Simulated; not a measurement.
Runs of the program on CaHg. Symmetry: Pm-3m, No. 221, cubic system. The conventional cell has a = 3.755 Å, b = 3.755 Å, c = 3.755 Å, α = 90.00°, β = 90.00°, γ = 90.00°. Hg (site symmetry m-3m) has 8 Ca at 3.25 Å as nearest neighbours. Ca (site symmetry m-3m) is surrounded by 8 Hg at 3.25 Å. The cell comes from a database or a generator and needn't be the stable form of this composition.

| level | cutoff (eV) | gap on the mesh (eV) | pressure (GPa) | relaxed volume (Å³/atom) |
| --- | --- | --- | --- | --- |
| PBEsol | 420 | none | 0.0 | (a) |
| BLYP | 420 | none | 0.0 | 28.77 |
| LDA | 420 | none | 0.0 | 24.48 |
| RPBE | 420 | none | 0.0 | (b) |
| r2SCAN | 500 | none | 0.0 | 26.53 |
| PBE | 420 | none | 0.0 | 27.42 |
| revPBE | 420 | none | 0.0 | 28.50 |

Alike in all rows: task relaxation of cell and atoms; potentials or basis built-in PAW; no spin polarisation; cell relaxed; k mesh 7 × 7 × 7; smearing fermi-dirac 0.05 eV.

Problem. Fill in the values left out.

Solution. (a) 25.76; (b) 28.93.

Caveats: the plane-wave basis is chosen anew once the cell has moved, so the energies of steps on either side of that aren't comparable; the PAW data sets come from PBE, with cores solved anew for the run's functional, which leaves a small shift of forces and pressure (some runs).

A k mesh can miss the band edges, and the runs leave out spin-orbit coupling on Hg.

A gap of «none» marks a metal or a gap under the smearing width.

Wall time of the runs with 2 atoms in the input: PBEsol cell relaxation, 2.8 s; LDA cell relaxation, 2.8 s; PBE cell relaxation, 2.9 s; BLYP cell relaxation, 2.9 s; revPBE cell relaxation, 3 s; RPBE cell relaxation, 3.5 s; r2SCAN cell relaxation, 5.5 s. They ran on 2 threads of Arm Neoverse V2. Each time covers all that its run computed. The hosts were shared, so the times are rough. The program was a development build.
